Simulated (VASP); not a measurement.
Set up this calculation in VASP 6.6.1, as the native input.

| Property | Result |
| --- | --- |
| Task | single point |
| Functional | PBEsol |
| Potentials or basis | VASP PAW PBE potentials, release 64 (Pt_GW, Ge_d_GW) |
| Cutoff | 550 eV |
| k mesh | 5 × 5 × 9 |
| Occupations | gaussian, width 0.1 eV |
| Spin | no spin polarisation |
| Further INCAR settings | ALGO = Normal; EDIFF = 1e-06; NBANDS = 47 |

The structure of Ge2Pt lies in POSCAR:

```
Ge2Pt
5.779
    1.000000000000      0.000000000000      0.000000000000
    0.000000000000      1.072330853089      0.000000000000
    0.000000000000      0.000000000000      0.504239487801
Pt Ge
2 4
Direct
    0.5000000000      0.5000000000      0.5000000000
    0.0000000000      0.0000000000      0.0000000000
    0.6700000000      0.8750000000      0.5000000000
    0.3300000000      0.1250000000      0.5000000000
    0.8300000000      0.3750000000      0.0000000000
    0.1700000000      0.6250000000      0.0000000000
```

One way to write it, as run:

INCAR

```
SYSTEM = Ge2Pt
ALGO = Normal
EDIFF = 1E-6
ENCUT = 550
GGA = PS
ISIF = 2
ISMEAR = 0
LASPH = .TRUE.
LCHARG = .FALSE.
LREAL = .FALSE.
LWAVE = .FALSE.
NBANDS = 47
NELM = 100
PREC = Accurate
SIGMA = 0.1
```

KPOINTS

```
k-points
0
G
  5 5 9
  0 0 0
```

Potentials or basis: VASP PAW PBE potentials, release 64 (Pt_GW, Ge_d_GW).

The run is started by

```console
$ cat potpaw_PBE.64/Pt_GW/POTCAR potpaw_PBE.64/Ge_d_GW/POTCAR > POTCAR
$ mpirun -np 1 vasp_std > vasp.out
```

It gave:

| Item | Value |
| --- | --- |
| Pressure | 0.2 GPa |
| Largest force | 0.272 eV/Å |
| Band gap on the k mesh | none (metal or under the smearing width) |

Caveat: the PAW data sets were made with another functional, which shifts forces and pressure a little.

It took 2.1 min on 1 thread of Intel(R) Xeon(R) 6975P-C (Granite Rapids), on a shared host, peak memory 0.36 GiB.
